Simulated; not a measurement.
**Te2W: equation of state with PBE**

Slab: Te2W, a slab with vacuum.

```
CELL_PARAMETERS angstrom
3.56060 0.00000 0.00000
-1.78030 3.08357 0.00000
0.00000 0.00000 17.38239
ATOMIC_POSITIONS crystal
W 0.00000 0.00000 0.00000
Te 0.33333 0.66667 0.10317
Te 0.33333 0.66667 0.89683
```

```yaml
Program: an electronic-structure code
Task: equation of state
Functional: PBE
Potentials_or_basis: built-in PAW
Cutoff: 420 eV
Density_cutoff: 1680 eV
k_mesh: 9 × 9 × 2
Occupations: fermi-dirac, width 0.05 eV
Spin: no spin polarisation
```

- Equilibrium volume: 64.37 Å³/atom
- Bulk modulus at fixed shape and positions: 40 GPa
- Pressure derivative of the bulk modulus: 4.5

Energy against volume, from the lowest point:
| volume (Å³/atom) | energy (meV/atom) |
| --- | --- |
| 59.799 | 45.97 |
| 61.071 | 22.76 |
| 62.343 | 7.93 |
| 63.616 | 0.60 |
| 64.888 | 0.00 |
| 66.160 | 5.43 |
| 67.433 | 16.28 |

All runs of the series together: 37 s on 2 threads of Intel(R) Xeon(R) Processor @ 2.70GHz, on a shared host.

Caveat: the cell was scaled at fixed shape and fractional positions, which overstates the stiffness of a crystal with free parameters, most of all of layers and chains. Spin-orbit coupling is left out, which matters for the levels of Te, W.
